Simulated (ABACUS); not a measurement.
# BP (P6_3mc) in ABACUS: band structure with LDA

Aim: the band structure of BP with LDA.

Everything below comes from runs of ABACUS 3.10.1. Logs are shortened: lines on timing, memory, paths and dates and some standing lists are left out, and cuts for length are marked.

**1. Starting point**

The structure is hexagonal, space group P6_3mc (No. 186). Conventional cell: a = 3.188 Å, b = 3.188 Å, c = 5.290 Å, α = 90.00°, β = 90.00°, γ = 120.00°. Around P (site symmetry 3m) lie 4 B at 1.96 to 1.98 Å. B (site symmetry 3m) has 4 P at 1.96 to 1.98 Å as nearest neighbours.

Measurements of this composition are mostly on another form, of space group No. 216.

**2. Band structure, LDA**

The input, INPUT:

```
INPUT_PARAMETERS
suffix              BP
calculation         nscf
basis_type          pw
pseudo_dir          ./
symmetry            -1
dft_functional      pz
ecutwfc             76.0
pseudo_rcut         7
nspin               1
nbands              18
ks_solver           dav
smearing_method     fd
smearing_sigma      0.00367493
scf_thr             1e-08
scf_nmax            100
mixing_type         broyden
mixing_beta         0.7
init_chg            file
pw_diag_thr         1e-07
out_band            1
kpar                4
```

The input, STRU:

```
ATOMIC_SPECIES
P 30.9738 P.upf
B 10.8100 B.upf

LATTICE_CONSTANT
1.8897261246

LATTICE_VECTORS
3.1883156361 0.0000000000 0.0000000000
-1.5941578181 2.7611623362 0.0000000000
0.0000000000 0.0000000000 5.2900735300

ATOMIC_POSITIONS
Cartesian

P
0.0
2
-0.0000000002 1.8407748909 1.9816227152 1 1 1
1.5941578182 0.9203874453 4.6266594802 1 1 1

B
0.0
2
-0.0000000002 1.8407748909 0.0021548586 1 1 1
1.5941578182 0.9203874453 2.6471916236 1 1 1
```

The input, KPT:

```
K_POINTS
12
Line
0.00000000 0.00000000 0.00000000 10 // G
0.50000000 0.00000000 0.00000000 10 // M
0.33333333 0.33333333 0.00000000 10 // K
0.00000000 0.00000000 0.00000000 10 // G
0.00000000 0.00000000 0.50000000 10 // A
0.50000000 0.00000000 0.50000000 10 // L
0.33333333 0.33333333 0.50000000 10 // H
0.00000000 0.00000000 0.50000000 1 // A
0.50000000 0.00000000 0.50000000 10 // L
0.50000000 0.00000000 0.00000000 1 // M
0.33333333 0.33333333 0.00000000 10 // K
0.33333333 0.33333333 0.50000000 1 // H
```

Potentials or basis: PseudoDojo NC SR 0.4.1 LDA standard, plane waves.

Started as:

```
> OMP_NUM_THREADS=1 mpirun -np 4 abacus > log
```

running log:

```text
ABACUS v3.10.1

               Atomic-orbital Based Ab-initio Computation at UStc

 ------------------------------------------------------------------------------------

 READING GENERAL INFORMATION
                           global_out_dir = OUT.BP/
                           global_in_card = INPUT
                               pseudo_dir = ./
                              orbital_dir =
                                    DSIZE = 4
                                    GSIZE = 1

 READING UNITCELL INFORMATION
                                    ntype = 2
                  lattice constant (Bohr) = 1.88973
              lattice constant (Angstrom) = 1

 READING ATOM TYPE 1
                               atom label = P
                      L=0, number of zeta = 1
                      L=1, number of zeta = 1
                      L=2, number of zeta = 1
             number of atom for this type = 2

 READING ATOM TYPE 2
                               atom label = B
                      L=0, number of zeta = 1
                      L=1, number of zeta = 1
                      L=2, number of zeta = 1
             number of atom for this type = 2

                        TOTAL ATOM NUMBER = 4
CARTESIAN COORDINATES ( UNIT =       1.889726124600 Bohr ).
    atom                   x                   y                   z     mag                  vx                  vy                  vz
tauc_P1           -0.0000000002        1.8407748909        1.9816227152  0.0000        0.0000000000        0.0000000000        0.0000000000
tauc_P2            1.5941578182        0.9203874453        4.6266594802  0.0000        0.0000000000        0.0000000000        0.0000000000
tauc_B1           -0.0000000002        1.8407748909        0.0021548586  0.0000        0.0000000000        0.0000000000        0.0000000000
tauc_B2            1.5941578182        0.9203874453        2.6471916236  0.0000        0.0000000000        0.0000000000        0.0000000000

                          Volume (Bohr^3) = 314.276
                             Volume (A^3) = 46.5709

 Lattice vectors: (Cartesian coordinate: in unit of a_0)
             +3.18832                  +0                  +0
             -1.59416            +2.76116                  +0
                   +0                  +0            +5.29007
 Reciprocal vectors: (Cartesian coordinate: in unit of 2 pi/a_0)
            +0.313645           +0.181083                  -0
                   -0           +0.362166                  -0
                   +0                  -0           +0.189033
 The esolver type has been set to : ksdft_pw

                PAO radial cut off (Bohr) = 7

 Read in pseudopotential file is P.upf
                     pseudopotential type = NC
          exchange-correlation functional = SLAPWNOGXNOGC
                 nonlocal core correction = 1
                        valence electrons = 5
                                     lmax = 2
                           number of zeta = 2
                     number of projectors = 6
                           L of projector = 0
                           L of projector = 0
                           L of projector = 1
                           L of projector = 1
                           L of projector = 2
                           L of projector = 2
 XC functional updated to : pz
          exchange-correlation functional = PZ
                PAO radial cut off (Bohr) = 7

 Read in pseudopotential file is B.upf
                     pseudopotential type = NC
          exchange-correlation functional = SLAPWNOGXNOGC
                 nonlocal core correction = 1
                        valence electrons = 3
                                     lmax = 1
                           number of zeta = 2
                     number of projectors = 4
                           L of projector = 0
                           L of projector = 0
                           L of projector = 1
                           L of projector = 1
 XC functional updated to : pz
          exchange-correlation functional = PZ
     initial pseudo atomic orbital number = 16

 SETUP THE ELECTRONS NUMBER
             electron number of element P = 5
       total electron number of element P = 10
             electron number of element B = 3
       total electron number of element B = 6
            AUTOSET number of electrons:  = 16
                           occupied bands = 8
                                   NBANDS = 18
                                   NLOCAL = 36

 SETUP THE PLANE WAVE BASIS
 energy cutoff for charge/potential (unit:Ry) = 304
            fft grid for charge/potential = [ 36, 36, 60 ]
                        fft grid division = [ 1, 1, 1 ]
        big fft grid for charge/potential = [ 36, 36, 60 ]
                                     nbxx = 77760
                                     nrxx = 77760

 SETUP PLANE WAVES FOR CHARGE/POTENTIAL
                    number of plane waves = 28195
                         number of sticks = 757

 PARALLEL PW FOR CHARGE/POTENTIAL
     PROC   COLUMNS(POT)             PW
        1            757          28195
 --------------- sum -------------------
        1            757          28195
                            number of |g| = 1375
                                  max |g| = 27.4705
                                  min |g| = 0

----------- Double Check Mixing Parameters Begin ------------
mixing_type: broyden
mixing_beta: 0.7
mixing_gg0: 1
mixing_gg0_min: 0.1
mixing_ndim: 8
----------- Double Check Mixing Parameters End ------------

 SETUP K-POINTS
                                    nspin = 1
                                   nkstot = 93
K-POINTS DIRECT COORDINATES
 KPOINTS    DIRECT_X    DIRECT_Y    DIRECT_Z  WEIGHT
       1  0.00000000  0.00000000  0.00000000  1.0000
       2  0.05000000  0.00000000  0.00000000  1.0000
       3  0.10000000  0.00000000  0.00000000  1.0000
       4  0.15000000  0.00000000  0.00000000  1.0000
       5  0.20000000  0.00000000  0.00000000  1.0000
       6  0.25000000  0.00000000  0.00000000  1.0000
[... 22 lines left out ...]
      29  0.06666667  0.06666667  0.00000000  1.0000
      30  0.03333333  0.03333333  0.00000000  1.0000
[... 63 further k points ...]

           k-point number in this process = 24
       minimum distributed K point number = 23

[... K-POINTS CARTESIAN COORDINATES: 24 rows ...]

[... K-POINTS DIRECT COORDINATES: 24 rows ...]

 SETUP PLANE WAVES FOR WAVE FUNCTIONS
     energy cutoff for wavefunc (unit:Ry) = 76
              fft grid for wave functions = [ 36, 36, 60 ]
                    number of plane waves = 4415
                         number of sticks = 223

 PARALLEL PW FOR WAVE FUNCTIONS
     PROC   COLUMNS(POT)             PW
        1            223           4415
 --------------- sum -------------------
        1            223           4415

 SETUP NONLOCAL PSEUDOPOTENTIALS IN PLANE WAVE BASIS
 P non-local projectors:
 projector 1 L=0
 projector 2 L=0
 projector 3 L=1
 projector 4 L=1
 projector 5 L=2
 projector 6 L=2
 B non-local projectors:
 projector 1 L=0
 projector 2 L=0
 projector 3 L=1
 projector 4 L=1
      TOTAL NUMBER OF NONLOCAL PROJECTORS = 52

 Init Non-Local PseudoPotential table :
 Init Non-Local-Pseudopotential done.

                                     npwx = 3549

 Make real space PAO into reciprocal space.
       max mesh points in Pseudopotential = 701
     dq(describe PAO in reciprocal space) = 0.01
                                    max q = 1050

 number of pseudo atomic orbitals for P is 2
WARNING: norm of atomic wavefunction # 1 of atomic type P is 0.999978, renormalized
WARNING: norm of atomic wavefunction # 2 of atomic type P is 0.999007, renormalized

 number of pseudo atomic orbitals for B is 2
WARNING: norm of atomic wavefunction # 1 of atomic type B is 0.999863, renormalized
WARNING: norm of atomic wavefunction # 2 of atomic type B is 0.997606, renormalized

 -------------------------------------------
 NONSELF-CONSISTENT
 -------------------------------------------
                                 init_chg = file
 try to read charge from file
 Read in the charge density: OUT.BP//BP-CHARGE-DENSITY.restart

 PW ALGORITHM --------------- ION=   1  ELEC=   1--------------------------------
 k(1/93) Iter steps (avg)=16 threshold=1e-07
 k(2/93) Iter steps (avg)=18 threshold=1e-07
 k(3/93) Iter steps (avg)=29 threshold=1e-07
 k(4/93) Iter steps (avg)=20 threshold=1e-07
 k(5/93) Iter steps (avg)=19 threshold=1e-07
 k(6/93) Iter steps (avg)=21 threshold=1e-07
 k(7/93) Iter steps (avg)=22 threshold=1e-07
 k(8/93) Iter steps (avg)=21 threshold=1e-07
 k(9/93) Iter steps (avg)=27 threshold=1e-07
 k(10/93) Iter steps (avg)=29 threshold=1e-07
[... 4 lines left out ...]
 k(15/93) Iter steps (avg)=17 threshold=1e-07
 k(16/93) Iter steps (avg)=14 threshold=1e-07
 k(17/93) Iter steps (avg)=16 threshold=1e-07
 k(18/93) Iter steps (avg)=20 threshold=1e-07
 k(19/93) Iter steps (avg)=21 threshold=1e-07
 k(20/93) Iter steps (avg)=21 threshold=1e-07
 k(21/93) Iter steps (avg)=22 threshold=1e-07
 k(22/93) Iter steps (avg)=19 threshold=1e-07
 k(23/93) Iter steps (avg)=18 threshold=1e-07
 k(24/93) Iter steps (avg)=18 threshold=1e-07
[... levels at 24 k points of this process ...]

 Density error is 0.00000000000
                          Error Threshold = 1.00000000000e-07
----------------------------------------------------------
     Energy           Rydberg                 eV
----------------------------------------------------------
 E_KohnSham     -39.6554892278       -539.5406104762
 E_KS(sigma->0) -39.6554888813       -539.5406057619
 E_Harris       -39.6554892278       -539.5406104762
 E_band         3.1774037811         43.2307962691
 E_one_elec     13.0521180468        177.5831764045
 E_Hartree      2.5529305488         34.7344020618
 E_xc           -13.2977870318       -180.9256744235
 E_Ewald        -41.9627500986       -570.9325050905
 E_entropy(-TS) -0.0000006930        -0.0000094285
 E_descf        0.0000000000         0.0000000000
 E_exx          0.0000000000         0.0000000000
 E_Fermi        0.7237798307         9.8475297950
----------------------------------------------------------

 charge density convergence is achieved
 final etot is -539.54061048 eV
 EFERMI = 9.8475297950 eV

 STATE ENERGY(eV) AND OCCUPATIONS    NSPIN == 1
 1/24 kpoint (Cartesian) = 0.0000 0.0000 0.0000 (3549 pws)
       1       -6.37668      0.0215054
       2       -3.13402      0.0215054
       3      0.0170645      0.0215054
       4        7.26084      0.0215054
       5        7.26084      0.0215054
       6        8.93186      0.0215054
[... 10 lines left out ...]
      17        18.6385    9.45237e-79
      18        19.5019    2.99339e-86

 2/24 kpoint (Cartesian) = 0.015682 0.0090542 0.0000 (3515 pws)
       1       -6.33613      0.0215054
       2       -3.09648      0.0215054
       3      0.0525010      0.0215054
       4        6.97269      0.0215054
       5        7.16580      0.0215054
       6        8.86904      0.0215054
[... 10 lines left out ...]
      17        18.5547    5.04637e-78
      18        19.7999    7.71143e-89

 3/24 kpoint (Cartesian) = 0.031365 0.018108 0.0000 (3521 pws)
       1       -6.21476      0.0215054
       2       -2.98457      0.0215054
       3       0.157697      0.0215054
       4        6.25127      0.0215054
       5        6.91558      0.0215054
       6        8.54277      0.0215054
[... 10 lines left out ...]
      17        18.3844    1.52137e-76
      18        20.1940        0.00000

 4/24 kpoint (Cartesian) = 0.047047 0.027162 0.0000 (3527 pws)
       1       -6.01349      0.0215054
       2       -2.80076      0.0215054
       3       0.328815      0.0215054
       4        5.32333      0.0215054
       5        6.58132      0.0215054
       6        7.72650      0.0215054
[... 10 lines left out ...]
      17        18.3239    5.10488e-76
      18        19.6951    6.27051e-88

 5/24 kpoint (Cartesian) = 0.062729 0.036217 0.0000 (3529 pws)
       1       -5.73410      0.0215054
       2       -2.55021      0.0215054
       3       0.556696      0.0215054
       4        4.33505      0.0215054
       5        6.22455      0.0215054
       6        6.80338      0.0215054
[... 10 lines left out ...]
      17        18.9696    1.25778e-81
      18        19.4154    1.68829e-85

 6/24 kpoint (Cartesian) = 0.078411 0.045271 0.0000 (3524 pws)
       1       -5.37963      0.0215054
       2       -2.24355      0.0215054
       3       0.817357      0.0215054
       4        3.38382      0.0215054
       5        5.84522      0.0215054
       6        5.88544      0.0215054
[... 10 lines left out ...]
      17        18.9724    1.18835e-81
      18        19.7965    8.25110e-89

[... levels at 18 further k points ...]

 --------------------------------------------
 !FINAL_ETOT_IS -539.5406104761881 eV
 --------------------------------------------

 Output bands in file: OUT.BP/BANDS_1.dat
```

Wall time 13 s (4 MPI ranks of AMD EPYC 7R43 (Zen 3), shared host); peak memory 0.4 GiB.

What came out:

* Band gap along the path: 0.92 eV, indirect (least direct gap 2.73 eV)

Levels at the corners of the path, in eV from the Fermi level:
```csv
point,band 5,band 6,band 7,band 8,band 9,band 10,band 11,band 12
Γ,-2.65,-0.98,-0.54,-0.54,2.19,2.19,2.63,2.67
M,-6.95,-4.88,-4.79,-2.60,0.59,3.16,3.91,4.12
K,-7.84,-5.56,-5.56,-5.35,0.38,6.73,6.73,7.05
Γ,-2.65,-0.98,-0.54,-0.54,2.19,2.19,2.63,2.67
A,-1.82,-1.82,-1.82,-1.82,3.13,3.13,3.59,3.59
L,-3.98,-3.98,-3.86,-3.86,1.58,1.58,2.13,2.13
H,-7.04,-7.04,-3.38,-3.38,2.59,2.59,4.24,4.24
A,-1.82,-1.82,-1.82,-1.82,3.13,3.13,3.59,3.59
L,-3.98,-3.98,-3.86,-3.86,1.58,1.58,2.13,2.13
M,-6.95,-4.88,-4.79,-2.60,0.59,3.16,3.91,4.12
K,-7.84,-5.56,-5.56,-5.35,0.38,6.73,6.73,7.05
H,-7.04,-7.04,-3.38,-3.38,2.59,2.59,4.24,4.24
```

Caveat: the density is read from an earlier self-consistent run, whose mesh may be coarse.
